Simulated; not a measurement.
Input and command of a calculation (plane waves; scalar-relativistic PAW potentials unless the input names others):

```yaml
crystal:
  lattice:
    - [5.788650796, 0.0, 0.0]
    - [0.0, 5.788650796, 0.0]
    - [0.0, 0.0, 5.788650796]
  atoms:
    - { symbol: Cs, position: [0.0, 0.0, 0.0] }
    - { symbol: Hg, position: [0.5, 0.5, 0.5] }
    - { symbol: Br, position: [0.0, 0.5, 0.5] }
    - { symbol: Br, position: [0.5, 0.0, 0.5] }
    - { symbol: Br, position: [0.5, 0.5, 0.0] }
basis:
  ecutwfc: 420
kpoints:
  mp_grid: { grid: [6, 6, 6] }
hamiltonian:
  xc: pbe
scf:
  occupations: { method: tetrahedron }
output:
  forces: true
  eigenvalues: true
  stress: true
```

```bash
dft run input.yaml --threads 1 --pin off --max-ram 2560MiB --backend cpu --events-out ev --progress --plain --runs-dir out
```

Abridged log:
```
Warning: output.forces, output.stress, relax.cell or npt_langevin: where a Kohn–Sham band that disperses or a degenerate level is filled in part under the method tetrahedron, the forces or the stress that this run publishes need not agree with its energy (scf.occupations.method in the input reference, under Limitations); prefer a smearing scheme for the forces or the stress
Basis set: ecut = 420 eV, 3791 PW (Γ), exchange–correlation on 80×80×80 points (8 copies of the dense FFT grid, shifted against one another)
Bands: 30, of which v1, the nominal top of the filled ones, is band 25 counted from 1 (24 counted from 0)
Symmetry: 48 space group operations
k-points: 20 of 216
SCF iter   1: F=—  HF=-27838.718122 eV  |F-HF|=—  |Δ(HF+E_count)|=         —  Δρ=8.92e-4  dr2=2.49e-3  ethr=1.77e-3  ⟨swp⟩=8.7  Hψ=2990  notcnv=0
SCF iter   2: F=—  HF=-27838.720310 eV  |F-HF|=—  |Δ(HF+E_count)|=   2.19e-3  Δρ=2.58e-4  dr2=1.50e-4  ethr=4.99e-6  ⟨swp⟩=3.2  Hψ=1623  notcnv=0  defer=13
SCF iter   3: F=—  HF=-27838.720393 eV  |F-HF|=—  |Δ(HF+E_count)|=   8.27e-5  Δρ=1.23e-4  dr2=5.18e-5  ethr=3.00e-7  ⟨swp⟩=2.2  Hψ=1048  notcnv=0  defer=13
SCF iter   4: F=—  HF=-27838.720357 eV  |F-HF|=—  |Δ(HF+E_count)|=   3.63e-5  Δρ=3.15e-5  dr2=3.98e-6  ethr=1.04e-7  ⟨swp⟩=3.1  Hψ=1130  notcnv=0  defer=14
SCF iter   5: F=—  HF=-27838.720358 eV  |F-HF|=—  |Δ(HF+E_count)|=   1.20e-6  Δρ=1.11e-5  dr2=2.90e-7  ethr=7.96e-9  ⟨swp⟩=3.0  Hψ=1124  notcnv=0  defer=13
SCF iter   6: F=-27838.720358 eV  HF=-27838.720358 eV  |F-HF|=9.11e-8  |Δ(HF+E_count)|=   2.60e-7  Δρ=4.09e-6  dr2=8.95e-8  ethr=2.00e-10  ⟨swp⟩=6.3  Hψ=2396  notcnv=0
SCF 1 converged in 6 iterations: F = -27838.720358 eV  dr2 = 8.95e-8
SCF converged after 6 iterations
Stability not checked: this state was not tested for a lower state beside it, because cold or Methfessel-Paxton smearing, or corrected tetrahedra, fill the levels in a way that the test cannot read (fill_not_monotonic; see scf.lower_state_search)
Free energy (F): -27838.720358 eV
Harris-Foulkes:  -27838.720358 eV  (|F-HF|=9.11e-8)
Internal energy: -27838.720362 eV  (E = F + TS)
E sigma→0 (E₀):  -27838.720358 eV
Entropy (-TS):   0.000004 eV (0.001 meV/atom)
Fermi energy:    2.800413 eV
--- Forces (eV/Å), atoms counted from 1 ---
  atom   1  Cs     0.00000000     0.00000000     0.00000000
  atom   2  Hg     0.00000000     0.00000000     0.00000000
  atom   3  Br     0.00000000     0.00000000     0.00000000
  atom   4  Br     0.00000000     0.00000000     0.00000000
  atom   5  Br     0.00000000     0.00000000     0.00000000
--- Stress (GPa, compression-positive) ---
       -1.149593       0.000000       0.000000
        0.000000      -1.149593       0.000000
        0.000000       0.000000      -1.149593
  P = ⅓ Tr σ = -1.1496 GPa (-11.496 kbar)
```

Apart from outputs and empty bands, the input differs from a reference run on usual settings in scf.occupations.width: 0.1 → not typed; scf.occupations.method: "gaussian" → "tetrahedron". The reference, at the same geometry (not necessarily relaxed), gave pressure -1.16 GPa, largest force 0.000 eV/Å, no gap on the mesh. This run converged in 6 SCF iterations (reference: 6) with an energy at zero smearing 0.37 meV/atom below the reference's, pressure -1.15 GPa, largest force 0.000 eV/Å, no gap on the mesh.

The run took 3.4 s on 1 thread of INTEL(R) XEON(R) PLATINUM 8581C CPU @ 2.30GHz (Emerald Rapids), with other jobs on the host, peak memory 0.5 GiB.